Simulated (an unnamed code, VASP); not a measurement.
# One calculation of PbO2, two programs

File INCAR:

```
PREC     = Accurate       # precision mode
ENCUT    = 600            # plane-wave cutoff, eV
EDIFF    = 1E-7           # SCF threshold, eV
ISMEAR   = 0              # smearing method
SIGMA    = 0.1            # smearing width, eV
LREAL    = False          # projectors in reciprocal space
LASPH    = True           # aspherical terms in the spheres
NELM     = 100            # most SCF steps
ALGO     = Normal         # electronic algorithm
ISIF     = 3              # what is computed and relaxed
LWAVE    = False          # write WAVECAR
LCHARG   = False          # write CHGCAR
GGA      = PE             # functional
IBRION   = 2              # ionic algorithm
NSW      = 100            # ionic steps
EDIFFG   = -0.05          # ionic threshold
```

Contents of KPOINTS:

```
regular mesh
0
Gamma
  6 6 6
```

Contents of POSCAR:

```
PbO2
1.0
    0.0000000000      2.5612632673      2.5612632673
    2.5612632673      0.0000000000      2.5612632673
    2.5612632673      2.5612632673      0.0000000000
Pb O
1 2
Direct
    0.0000000000      0.0000000000      0.0000000000
    0.2500000000      0.2500000000      0.2500000000
    0.7500000000      0.7500000000      0.7500000000
```

Input for the unnamed code:

```yaml
crystal:
  lattice:
    - [0.0, 2.5612632671, 2.5612632671]
    - [2.5612632671, 0.0, 2.5612632671]
    - [2.5612632671, 2.5612632671, 0.0]
  atoms:
    - { symbol: Pb, position: [0.0, 0.0, 0.0] }
    - { symbol: O, position: [0.25, 0.25, 0.25] }
    - { symbol: O, position: [0.75, 0.75, 0.75] }
basis:
  ecutwfc: 420
kpoints:
  mp_grid: { grid: [6, 6, 6] }
hamiltonian:
  xc: pbe
scf:
  occupations: { method: gaussian, width: 0.1 }
output:
  forces: true
  stress: true
  eigenvalues: true
relax:
  adjacent_minimum: "off"
  f_tol: 0.05
  max_steps: 80
  cell: { stress_tol: 0.5 }
```

Alike in both runs: task relaxation of cell and atoms; functional PBE; k mesh 6 × 6 × 6; occupations gaussian, width 0.1 eV; no spin polarisation.

|  | VASP | unnamed code |
| --- | --- | --- |
| version | VASP 6.6.1 | unnamed code |
| potentials or method | VASP PAW PBE potentials, release 64 (Pb_d, O) | scalar-relativistic, plane waves, PAW |
| plane-wave cutoff (eV) | 600 | 420 |
| valence electrons in the cell | 26 | 26 |

VASP gave:

- gap on the k mesh at the Fermi level, each at its own relaxed structure (eV): none
- relaxed volume (Å³/atom): 13.21
- relaxed cell length with the largest relative difference (Å): 3.827
- energy change over the relaxation (meV/atom): -170

Problem. Estimate the unnamed code's values.

Solution. gap on the k mesh at the Fermi level, each at its own relaxed structure (eV): none; relaxed volume (Å³/atom): 13.13; relaxed cell length with the largest relative difference (Å): 3.819; energy change over the relaxation (meV/atom): -167.

A gap of «none» marks a metal or a gap that the smearing closes.

Caveats: the volume moved by over 15 % (VASP). PBE usually gives volumes a little too large and moduli too small. The runs have no spin-orbit coupling, so splittings on Pb are missing.

Run times:

- unnamed code: 3.4 s of wall time on 2 threads of an Intel Xeon Platinum 8259CL (Skylake/Cascade Lake), started by `dft run input.yaml --threads 2 --pin off --max-ram 5120MiB --backend cpu --events-out ev --progress --plain --runs-dir out`.

Each time is that of a single run on a shared host, so it is rough. The unnamed code's time covers its whole relaxation, of 6 steps. The unnamed code was a development build. These times show the scale of the cost.
